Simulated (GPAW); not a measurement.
# InP (F-43m) in GPAW: settings compared, part 2 of 2

GPAW 26.7.0.

## Step 4: Equation of state, BEEF-vdW

The input, run.py:

```python
from ase.eos import EquationOfState
from ase.io import Trajectory, read
from ase.units import GPa
from gpaw import GPAW, PW

atoms = read('InP.cif')

traj = Trajectory('eos.traj', 'w')
volumes, energies = [], []
for x in [0.94, 0.96, 0.98, 1.0, 1.02, 1.04, 1.06]:
    a = atoms.copy()
    a.set_cell(atoms.cell * x**(1 / 3), scale_atoms=True)
    calc = GPAW(mode=PW(600),
                xc={'name': 'BEEF-vdW', 'backend': 'libvdwxc'},
                kpts={'size': (6, 6, 6), 'gamma': True},
                occupations={'name': 'fermi-dirac', 'width': 0.05},
                nbands=18,
                convergence={'density': 1e-05, 'energy': 1e-05},
                maxiter=150,
                txt=f'eos-{x:.2f}.txt')
    a.calc = calc
    energies.append(a.get_potential_energy(force_consistent=True))
    volumes.append(a.get_volume())
    calc.write(f'eos-{x:.2f}.gpw')
    traj.write(a)
    print(f'{x:.2f} {volumes[-1]:10.4f} A^3 {energies[-1]:14.6f} eV', flush=True)

v0, e0, B = EquationOfState(volumes, energies, eos='birchmurnaghan').fit()
print(f'V0 = {v0:.4f} A^3, E0 = {e0:.6f} eV, B0 = {B / GPa:.2f} GPa')
```

The input, InP.cif:

```cif
data_InP
_cell_length_a 4.14435284
_cell_length_b 4.14435284
_cell_length_c 4.14435284
_cell_angle_alpha 60.00000000
_cell_angle_beta 60.00000000
_cell_angle_gamma 60.00000000
_space_group_name_H-M_alt 'P1'
_space_group_name_Hall 'P 1'
_space_group_IT_number 1
loop_
_space_group_symop_operation_xyz
'x,y,z'
loop_
_atom_site_label
_atom_site_type_symbol
_atom_site_symmetry_multiplicity
_atom_site_Wyckoff_symbol
_atom_site_fract_x
_atom_site_fract_y
_atom_site_fract_z
_atom_site_occupancy
In1 In 1 a 0.0000000000 0.0000000000 0.0000000000 1
P1 P 1 a 0.7500000000 0.7500000000 0.7500000000 1
```

Potentials or basis: GPAW PAW data sets (gpaw-data 1.2.1), pw.

Command:

```sh
$ OMP_NUM_THREADS=1 python run.py
```

Standard output:

```text
__  _  _
 | _ |_)|_||  |
 |__||  | ||/\| - 26.7.0

Input parameters:
  mode=PW(ecut=600.0),
  convergence={'density': 1e-05, 'energy': 1e-05},
  kpts=MonkhorstPack(size=(6, 6, 6), gamma=True),
  maxiter=150,
  nbands=18,
  occupations=Occupations(name='fermi-dirac', width=0.05),
  xc=XC(name='BEEF-vdW', backend='libvdwxc')

Diagonalizing LCAO Hamiltonian
Converting LCAO to pw mode

                         P

       In

Atoms  # Å, Bohr magnetons
|   | symbol |        x |        y |        z |    initial magnetic moments |
|---|--------|----------|----------|----------|-----------------------------|
| 0 |     In | 0.000000 | 0.000000 | 0.000000 | ( 0.0000,  0.0000,  0.0000) |
| 1 |      P | 6.132512 | 3.540607 | 2.503587 | ( 0.0000,  0.0000,  0.0000) |

Unit cell  # Å
| periodic |        x |        y |        z |  lengths |    angles |
|----------|----------|----------|----------|----------|-----------|
|      yes | 4.088341 | 0.000000 | 0.000000 | 4.088341 | 60.000000 |
|      yes | 2.044171 | 3.540607 | 0.000000 | 4.088341 | 60.000000 |
|      yes | 2.044171 | 1.180202 | 3.338117 | 4.088341 | 60.000000 |

Number of symmetries: 24
Symmetry operations  # r_c * U_cc + t_c -> r_c
|    | kind |            matrix            |
|----|------|------------------------------|
|  0 |  E   |  1, 0, 0,  0, 1, 0,  0, 0, 1 |
|  1 |  σ   |  1, 0, 0,  0, 0, 1,  0, 1, 0 |
|  2 |  σ   |  1, 0,-1,  0, 1,-1,  0, 0,-1 |
|  3 |  C3  |  1, 0,-1,  0, 0,-1,  0, 1,-1 |
|  4 |  C3  |  1,-1, 0,  0,-1, 1,  0,-1, 0 |
|  5 |  σ   |  1,-1, 0,  0,-1, 0,  0,-1, 1 |
|  6 |  σ   |  0, 1, 0,  1, 0, 0,  0, 0, 1 |
|  7 |  C3  |  0, 1, 0,  0, 0, 1,  1, 0, 0 |
|  8 |  C2  |  0, 1,-1,  1, 0,-1,  0, 0,-1 |
|  9 |  S4  |  0, 1,-1,  0, 0,-1,  1, 0,-1 |
| 10 |  C3  |  0, 0, 1,  1, 0, 0,  0, 1, 0 |
| 11 |  σ   |  0, 0, 1,  0, 1, 0,  1, 0, 0 |
| 12 |  S4  |  0, 0,-1,  1, 0,-1,  0, 1,-1 |
| 13 |  C3  |  0, 0,-1,  0, 1,-1,  1, 0,-1 |
| 14 |  S4  |  0,-1, 1,  1,-1, 0,  0,-1, 0 |
| 15 |  C2  |  0,-1, 1,  0,-1, 0,  1,-1, 0 |
| 16 |  C3  |  0,-1, 0,  1,-1, 0,  0,-1, 1 |
| 17 |  S4  |  0,-1, 0,  0,-1, 1,  1,-1, 0 |
| 18 |  S4  | -1, 1, 0, -1, 0, 1, -1, 0, 0 |
| 19 |  C3  | -1, 1, 0, -1, 0, 0, -1, 0, 1 |
| 20 |  C3  | -1, 0, 1, -1, 1, 0, -1, 0, 0 |
| 21 |  S4  | -1, 0, 1, -1, 0, 0, -1, 1, 0 |
| 22 |  σ   | -1, 0, 0, -1, 1, 0, -1, 0, 1 |
| 23 |  C2  | -1, 0, 0, -1, 0, 1, -1, 1, 0 |

BZ-sampling:
  Number of BZ points: 216
  Number of IBZ points: 16

  Monkhorst-Pack size: [6, 6, 6]
  Monkhorst-Pack shift: [0.08333333333333333, 0.08333333333333333, 0.08333333333333333]

K-points  # in reciprocal-cell coordinates
|     |                                coordinates |     weight |
|-----|--------------------------------------------|------------|
|   0 | (  0.00000000,   0.00000000,   0.00000000) | 0.00462963 |
|   1 | (  0.16666667,   0.16666667,   0.00000000) | 0.02777778 |
|   2 | (  0.16666667,   0.16666667,   0.16666667) | 0.03703704 |
|   3 | (  0.33333333,   0.16666667,   0.16666667) | 0.05555556 |
|   4 | (  0.33333333,   0.33333333,  -0.33333333) | 0.05555556 |
|   5 | (  0.33333333,   0.33333333,   0.00000000) | 0.02777778 |
|   6 | (  0.33333333,   0.33333333,   0.16666667) | 0.11111111 |
|   7 | (  0.33333333,   0.33333333,   0.33333333) | 0.03703704 |
|   8 | (  0.50000000,   0.33333333,  -0.33333333) | 0.11111111 |
|   9 | (  0.50000000,   0.33333333,  -0.16666667) | 0.05555556 |
| ... |                                            |            |
|  15 | (  0.50000000,   0.50000000,   0.50000000) | 0.01851852 |

Plane wave coefficients: 1639
Cutoff: 600.0 eV

Spin-components: 1 (collinear spins)
Bands:           18
Projectors:      11
Spin-degeneracy: 2
Datatype:        complex128

Parallelization:
  kpt:    1
  domain: 1
  band:   1

Density:
  Valence electrons: 18.0
  Components: 1
  Grid points: [24 24 24]
  Charge: 0.0  # |e|

Potential:
  Grid points: [24 24 24]

species:
  In:
    name:    Indium
    Z:       49.0
    valence: 13
    core:    36
    charge:  0.0  # [|e|]
    compensation charges:
      type: gauss
      rc: 0.36  # [Å]
      lmax: 2
    cutoffs:
      filter: 2.09  # [Å]
      core: 2.48  # [Å]
    projectors
    | kind |    occ | energy [eV] | rcut [Å] |
    |------|--------|-------------|----------|
    |   5s |  2.000 |      -8.203 |    1.185 |
    |   5p |  1.000 |      -2.521 |    1.244 |
    |   4d | 10.000 |     -18.629 |    1.148 |
    |    s |        |      19.008 |    1.185 |
    |    p |        |      24.691 |    1.244 |
    |    d |        |       8.583 |    1.148 |

    Using partial waves for In as LCAO basis

  P:
    name:    Phosphorus
    Z:       15.0
    valence: 5
    core:    10
    charge:  0.0  # [|e|]
    compensation charges:
      type: gauss
      rc: 0.30  # [Å]
      lmax: 2
    cutoffs:
      filter: 1.69  # [Å]
      core: 1.81  # [Å]
    projectors
    | kind |    occ | energy [eV] | rcut [Å] |
    |------|--------|-------------|----------|
    |   3s |  2.000 |     -13.968 |    0.953 |
    |   3p |  3.000 |      -5.506 |    0.953 |
    |    s |        |      13.244 |    0.953 |
    |    p |        |      21.705 |    0.953 |
    |    d |        |       0.000 |    0.953 |

    Using partial waves for P as LCAO basis

Reference energy: -169278.333319  # eV

eigensolver:
  PPCG
  Converge bands: occupied
  niter=2

density mixing:
  MSR1-Mixer
  Pratt-step length: 0.05
  Maximum mixing coefficient: 0.75
  Old densities: 10
  SVD Regularization: 0.005
  Good broyden scale: 1.0
  Trust region scale: 1.0
  Backstep threshold: 4.0
  History deletion threshold: 6.0
  Fourier metric: weight=20.0, sigma=0.015

occupation numbers:
  Fermi-Dirac:
    width: 0.0500  # eV

poisson solver:
  ecut: 4800.0  # eV

xc functional:
  name: vdW-BEEF with libvdwxc
  Mode: serial
  Semilocal: BEEVDW with 2 nearest neighbor stencil
  Corresponding non-local functional: vdW-DF2
  Local blocksize: 48 x 48 x 48
  PAW datasets: PBE

convergence criteria:
- Maximum integral of absolute [dens]ity change: 1e-05 electrons / valence electron
- Maximum [total energy] change in last 3 cyles: 1e-05 eV / valence electron
- Maximum integral of absolute [eigenst]ate change: 4e-08 eV^2 / valence electron
maximum number of iterations: 150

SCF iterations
|iter     | |      energy | eigst |  dens |
|---------|-|-------------|-------|-------|
|iter:   1| | -192.340594 | -0.06 |       |
|iter:   2| | -192.263377 | -2.15 | -1.05 |
|iter:   3| | -191.966531 | -1.81 | -1.09 |
|iter:   4| | -191.969302 | -3.11 | -1.82 |
|iter:   5| | -191.970225 | -4.00 | -2.29 |
|iter:   6| | -191.970248 | -5.68 | -3.33 |
|iter:   7| | -191.970253c| -6.63 | -3.70 |
|iter:   8| | -191.970253c| -7.74c| -4.43 |
|iter:   9| | -191.970253c| -7.92c| -5.04c|

Converged in 9 steps
Energy contributions relative to reference atoms: (reference = -169278.333319)

Energy contributions:
  Kinetic:          52.260426
  Coulomb:         -47.365468
  Zero:              0.031732
  External:          0.000000
  Xc:             -196.896943
  Entropy:          -0.000000
  Spinorbit:         0.000000
  ----------------------------
  Free energy:    -191.970253
  Extrapolated:   -191.970253

dipole moment: (-23.266700, -13.433035, -9.498590)  # |e|*Ang

Fermi level: 5.710
Eigenvalues  # (at kpt = [0.000, 0.000, 0.000])
| band index |      eig [eV] | occ [0-2] |
|------------|---------------|-----------|
|          0 |        -9.405 |     2.000 |
|          1 |        -9.405 |     2.000 |
|          2 |        -9.405 |     2.000 |
|          3 |        -9.245 |     2.000 |
|          4 |        -9.245 |     2.000 |
|          5 |        -6.581 |     2.000 |
[... 10 lines left out ...]
|         16 |        16.617 |     0.000 |
|         17 |        16.617 |     0.000 |

Gap: 1.072 eV
Transition (v -> c):
  (s=0, k=0, n=8, [0.00, 0.00, 0.00]) -> (s=0, k=0, n=9, [0.00, 0.00, 0.00])
No difference between direct/indirect transitions
# Writing to eos-0.96.gpw (mode='')
```

What came out:

* Equilibrium volume: 26.76 Å³/atom (rough: see the caveat)
* Bulk modulus: 59 GPa (rough)

Energy against volume, from the lowest point:
```tsv
volume (Å³/atom)	energy (meV/atom)
23.657	83.27
24.160	56.19
24.663	35.13
25.167	19.51
25.670	8.78
26.173	2.42
26.677	0.00
```

Caveat: the minimum lies near or beyond the end of the volumes run; the PAW data sets were made with another functional, which shifts forces and pressure a little.

## Step 5: Equation of state, revPBE+D3(BJ)

Changes to run.py since step 4:

```diff
@@ -1 +1,2 @@
+from ase.calculators.mixing import SumCalculator
 from ase.eos import EquationOfState
@@ -3,2 +4,3 @@
 from ase.units import GPa
+from dftd3.ase import DFTD3
 from gpaw import GPAW, PW
@@ -13,3 +15,3 @@
     calc = GPAW(mode=PW(600),
-                xc={'name': 'BEEF-vdW', 'backend': 'libvdwxc'},
+                xc='revPBE',
                 kpts={'size': (6, 6, 6), 'gamma': True},
@@ -20,8 +22,9 @@
                 txt=f'eos-{x:.2f}.txt')
-    a.calc = calc
-    energies.append(a.get_potential_energy(force_consistent=True))
+    a.calc = SumCalculator([calc, DFTD3(method='revpbe', damping='d3bj')])
+    energies.append(a.get_potential_energy())
     volumes.append(a.get_volume())
+    p = -a.get_stress()[:3].mean() / GPa
     calc.write(f'eos-{x:.2f}.gpw')
     traj.write(a)
-    print(f'{x:.2f} {volumes[-1]:10.4f} A^3 {energies[-1]:14.6f} eV', flush=True)
+    print(f'{x:.2f} {volumes[-1]:10.4f} A^3 {energies[-1]:14.6f} eV {p:9.3f} GPa', flush=True)
```

InP.cif is that of step 4.

Potentials or basis: the program's PAW data sets (release 1.2.1) made for this functional, pw.

Command:

```sh
$ OMP_NUM_THREADS=1 python run.py
```

The run converged. Its results:

| Property | Result |
| --- | --- |
| Equilibrium volume | 25.22 Å³/atom |
| Bulk modulus | 67 GPa |
| Pressure derivative of the bulk modulus | 4.7 |

Energy against volume, from the lowest point:
```tsv
volume (Å³/atom)	energy (meV/atom)
23.657	22.91
24.160	10.12
24.663	2.66
25.167	0.00
25.670	1.63
26.173	7.07
26.677	15.90
```

## Step 6: Overview

| task | level | potentials or basis | spin | eigensolver | band path | band points | spin axis theta (degrees) | spin axis phi (degrees) | gap on the mesh (eV) | pressure (GPa) |
| --- | --- | --- | --- | --- | --- | --- | --- | --- | --- | --- |
| band structure | TPSS | GPAW PAW data sets (gpaw-data 1.2.1), pw | SOC, no magnetisation | davidson | GXWKGLUWLK,UX | 80 | 0 | 0 | 0.82 | 2.6 |
| band structure | TASK | GPAW PAW data sets (gpaw-data 1.2.1), pw | SOC, no magnetisation | - | GXWKGLUWLK,UX | 80 | 90 | 0 | 1.87 | 5.6 |
| equation of state | BEEF-vdW | GPAW PAW data sets (gpaw-data 1.2.1), pw | off | - | - | - | - | - | - | - |
| equation of state | revPBE+D3(BJ) | the program's PAW data sets (release 1.2.1) made for this functional, pw | off | - | - | - | - | - | - | - |

Alike in all rows: cell as given; k mesh 6 × 6 × 6; cutoff (eV) 600; smearing fermi-dirac 0.05 eV.

Caveats: the PAW data sets were made with another functional, which shifts forces and pressure a little (some runs); spin-orbit coupling was added after a scalar SCF, so levels and gaps hold it while energy, forces, pressure and moments don't (some runs); this program's spin-orbit splittings come out too wide for heavy elements (some runs); the minimum lies near or beyond the end of the volumes run (some runs).

Absolute energies hang on the potentials; compare differences alone.

## Step 7: Comparison with measurements

Step 2. Measured gap of InP: 1.4236 eV (direct; 1.6 K; a printed reference work, data compilation). This calculation gives 0.82 eV (-0.61 eV). The value is that of TPSS, without temperature or zero-point motion.

Step 3. Measured gap of InP: 1.4236 eV (direct; 1.6 K; a printed reference work, data compilation). This calculation gives 1.87 eV (+0.44 eV). The value is that of TASK, without temperature or zero-point motion.

Step 5. Against the measured bulk modulus of InP, 71 GPa (a printed reference work, data compilation), the calculated 67 GPa is off by -5.2 %. The fit is for a static lattice scaled at fixed shape and fixed fractional positions.
